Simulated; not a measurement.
Field gradients of SnH10Cl4O5 from run to run

Cell of run 1: a computed structure from the Materials Project (it need not be an observed phase).

```cif
data_SnH10Cl4O5
_symmetry_space_group_name_H-M 'C2/c'
_symmetry_Int_Tables_number 15
_cell_length_a 12.4912
_cell_length_b 10.0952
_cell_length_c 8.7759
_cell_angle_alpha 90.000
_cell_angle_beta 103.349
_cell_angle_gamma 90.000
loop_
_atom_site_label
_atom_site_type_symbol
_atom_site_symmetry_multiplicity
_atom_site_Wyckoff_symbol
_atom_site_fract_x
_atom_site_fract_y
_atom_site_fract_z
Sn Sn 4 e 0.5000 0.7546 0.2500
H3 H 8 f 0.7185 0.1358 0.2394
H5 H 8 f 0.5967 0.1856 0.2214
H6 H 8 f 0.6149 0.9884 0.3296
H7 H 8 f 0.6123 0.9135 0.5020
H10 H 8 f 0.5247 0.3670 0.3401
Cl23 Cl 8 f 0.8880 0.0992 0.0706
Cl25 Cl 8 f 0.6389 0.7724 0.0981
O31 O 8 f 0.6416 0.1074 0.2034
O33 O 8 f 0.5797 0.9204 0.3864
O34 O 4 e 0.5000 0.3081 0.2500
```

One atom of each set is listed; the run and its k-mesh use a cell of 40 atoms with edges of 8.03, 8.03, 8.78 Å.

All runs are DFT with the program (plane waves and PAW, scalar-relativistic unless spin–orbit coupling is named, Γ-centred meshes, Fermi–Dirac smearing where given) in this cell.

Run 1: PBE, atoms as given; 420 eV, 3×3×3 k-points, smearing 0.02 eV.
Run 2: r2SCAN, atoms as given; 500 eV, 3×3×3 k-points, smearing 0.02 eV.
Run 3: PBEsol, atoms as given; 420 eV, 3×3×3 k-points, smearing 0.02 eV.

```
run  Cl23 V_zz (η)  Cl25 V_zz (η)   O31 V_zz (η)
  1   19.72 (0.07)   19.13 (0.11)  -11.60 (0.97)
  2              ?              ?              ?
  3   19.60 (0.06)   19.02 (0.12)  -11.09 (0.98)
```

V_zz in 10²¹ V/m²; 3 of the 11 sets of like atoms are followed.

Problem. Estimate the row of run 2.

Solution. Cl23: 19.01 (0.07); Cl25: 18.40 (0.10); O31: -12.08 (0.96). It lies nearest to run 1, from whose tensors on these sites it differs by 0.74 at most (largest principal value of the difference, on Cl25).

Without spin–orbit coupling (the program notes it for Sn) the gradients can shift by some per cent, and by up to a factor of two, as the program warns. In runs 2, 3 the atoms aren't at the calculated equilibrium (largest force 0.61, 0.31 eV/Å).

Time and hardware: 3 timed runs behind this (inputs of 40 atoms) took 90 s to 3.1 min of wall time each, on one thread of Arm Neoverse V1. Launch command: `dft run input.yaml --threads 1 --pin off --max-ram 2560MiB --backend cpu --events-out ev --progress --plain --runs-dir out`. The hosts were shared, so the times are rough. The program was a development build.
